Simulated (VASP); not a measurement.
Crystal: MgGeP2.

```
CELL_PARAMETERS angstrom
-2.87964 2.87964 5.31203
2.87964 -2.87964 5.31203
2.87964 2.87964 -5.31203
ATOMIC_POSITIONS crystal
Ge 0.75000 0.25000 0.50000
Ge 0.00000 0.00000 0.00000
P 0.65544 0.12500 0.03044
P 0.09456 0.62500 0.96956
P 0.37500 0.34456 0.46956
P 0.87500 0.90544 0.53044
Mg 0.25000 0.75000 0.50000
Mg 0.50000 0.50000 0.00000
```

The cell comes from a database or a generator and needn't be the stable form of this composition.

Base run:

| Item | Value |
| --- | --- |
| Program | VASP 6.6.1 |
| Functional | PBEsol |
| Potentials or basis | VASP PAW PBE potentials, release 64 (Ge_d, P, Mg) |
| Cutoff | 520 eV |
| k mesh | 5 × 5 × 5 |
| Occupations | fermi-dirac, width 0.05 eV |
| Spin | no spin polarisation |

Its results: band gap on the k mesh 1.35 eV, direct; pressure -0.3 GPa; largest force 0.019 eV/Å.

Question: The run is repeated on the same cell with these changes: functional from PBEsol to LDA; potentials or basis from VASP PAW PBE potentials, release 64 (Ge_d, P, Mg) to VASP PAW LDA potentials, release 64 (Ge_d, P, Mg). What comes out?

Answer: Band gap on the k mesh 1.33 eV, direct; pressure -2.3 GPa; largest force 0.022 eV/Å.

Caveats: the PAW data sets were made with another functional, which shifts forces and pressure a little (some runs).

Wall times with 8 atoms in the input: PBEsol band structure, 18 min; LDA band structure, 18 min. They ran on one MPI rank of Intel Xeon 6975P-C (Granite Rapids). Launch command: `mpirun -np 1 vasp_std > vasp.out`. This isn't a like-for-like benchmark. The hosts were shared with other jobs.
